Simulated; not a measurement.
# ZrO2: a single-point run

The task is a single point on ZrO2 that gives the gradients at the nuclei.

Computed with an electronic-structure code (Kohn-Sham DFT, with the functional, basis and potentials that each input names, unless a step's input says otherwise).

1 further run of the same task is left out (it didn't finish).

## (1) The structure to begin with

Symmetry: Pbca, No. 61, orthorhombic system. Conventional cell: a = 5.098 Å, b = 10.093 Å, c = 5.271 Å, α = 90.00°, β = 90.00°, γ = 90.00°. Zr (site symmetry 1) has 7 O at 2.05 to 2.23 Å as nearest neighbours. O (site symmetry 1) is surrounded by 3 Zr at 2.05 to 2.19 Å. O (site symmetry 1) is surrounded by 4 Zr at 2.16 to 2.23 Å.

As a file:

```
Zr O
1.0
     5.09813    0.00000    0.00000
     0.00000   10.09309    0.00000
     0.00000    0.00000    5.27144
Zr O
8 16
Direct
  0.75305 0.38445 0.96590
  0.24695 0.88445 0.53410
  0.74695 0.61555 0.46590
  0.25305 0.11555 0.03410
  0.24695 0.61555 0.03410
  0.75305 0.11555 0.46590
  0.25305 0.38445 0.53410
  0.74695 0.88445 0.96590
  0.62781 0.28992 0.62529
  0.37219 0.78992 0.87471
  0.87219 0.71008 0.12529
  0.12781 0.21008 0.37471
  0.37219 0.71008 0.37471
  0.62781 0.21008 0.12529
  0.12781 0.28992 0.87471
  0.87219 0.78992 0.62529
  0.99746 0.47759 0.26123
  0.00254 0.97759 0.23877
  0.50254 0.52241 0.76123
  0.49746 0.02241 0.73877
  0.00254 0.52241 0.73877
  0.99746 0.02241 0.76123
  0.49746 0.47759 0.23877
  0.50254 0.97759 0.26123
```

## (2) The calculation

File input.yaml:

```yaml
crystal:
  lattice:
    - [5.09812992, 0.0, 0.0]
    - [0.0, 10.09309041, 0.0]
    - [0.0, 0.0, 5.2714405]
  atoms:
    - { symbol: Zr, position: [0.75305001, 0.38445084, 0.96589942] }
    - { symbol: Zr, position: [0.24694999, 0.88445084, 0.53410058] }
    - { symbol: Zr, position: [0.74694999, 0.61554916, 0.46589942] }
    - { symbol: Zr, position: [0.25305001, 0.11554916, 0.03410058] }
    - { symbol: Zr, position: [0.24694999, 0.61554916, 0.03410058] }
    - { symbol: Zr, position: [0.75305001, 0.11554916, 0.46589942] }
    - { symbol: Zr, position: [0.25305001, 0.38445084, 0.53410058] }
    - { symbol: Zr, position: [0.74694999, 0.88445084, 0.96589942] }
    - { symbol: O, position: [0.62780946, 0.28992049, 0.62528853] }
    - { symbol: O, position: [0.37219054, 0.78992049, 0.87471147] }
    - { symbol: O, position: [0.87219054, 0.71007951, 0.12528853] }
    - { symbol: O, position: [0.12780946, 0.21007951, 0.37471147] }
    - { symbol: O, position: [0.37219054, 0.71007951, 0.37471147] }
    - { symbol: O, position: [0.62780946, 0.21007951, 0.12528853] }
    - { symbol: O, position: [0.12780946, 0.28992049, 0.87471147] }
    - { symbol: O, position: [0.87219054, 0.78992049, 0.62528853] }
    - { symbol: O, position: [0.99745835, 0.47759205, 0.26122845] }
    - { symbol: O, position: [0.00254165, 0.97759205, 0.23877155] }
    - { symbol: O, position: [0.50254165, 0.52240795, 0.76122845] }
    - { symbol: O, position: [0.49745835, 0.02240795, 0.73877155] }
    - { symbol: O, position: [0.00254165, 0.52240795, 0.73877155] }
    - { symbol: O, position: [0.99745835, 0.02240795, 0.76122845] }
    - { symbol: O, position: [0.49745835, 0.47759205, 0.23877155] }
    - { symbol: O, position: [0.50254165, 0.97759205, 0.26122845] }
kpoints:
  mp_grid: { grid: [5, 3, 4] }
scf:
  occupations: { method: fermi_dirac, width: 0.02 }
  max_iter: 80
hamiltonian:
  xc: pbe
  pseudopotentials: { kind: paw }
  hubbard: { sites: [{ species: Zr, l: d, u_eff: -5.0 }] }
output:
  forces: true
  stress: true
  populations: true
  efg:
    quadrupole_moments_barn: { Zr: -0.176, O: -0.02558 }
    contact_densities: true
```

Command:

```console
dft run input.yaml --threads 1 --pin off --max-ram 2560MiB --backend cpu --events-out ev --progress --plain --runs-dir out
```

**Question.** How will this run end, and is anything wrong with its input?

The run converged and reported no error, with warnings (gradients without spin orbit). Convergence says nothing about whether the input makes sense.

Look at the input: hamiltonian.hubbard.sites is [{species: Zr, l: d, u_eff: -5.0}]. The Hubbard parameter is far from any physical value.

To check: delete hamiltonian.hubbard.sites.

Run times: of two timed runs behind this (inputs of 24 atoms), the shorter took 74 s of wall time and the longer 1.7 min, on one thread of Arm Neoverse V1. The hosts were shared, so the times are rough. The program was a development build.
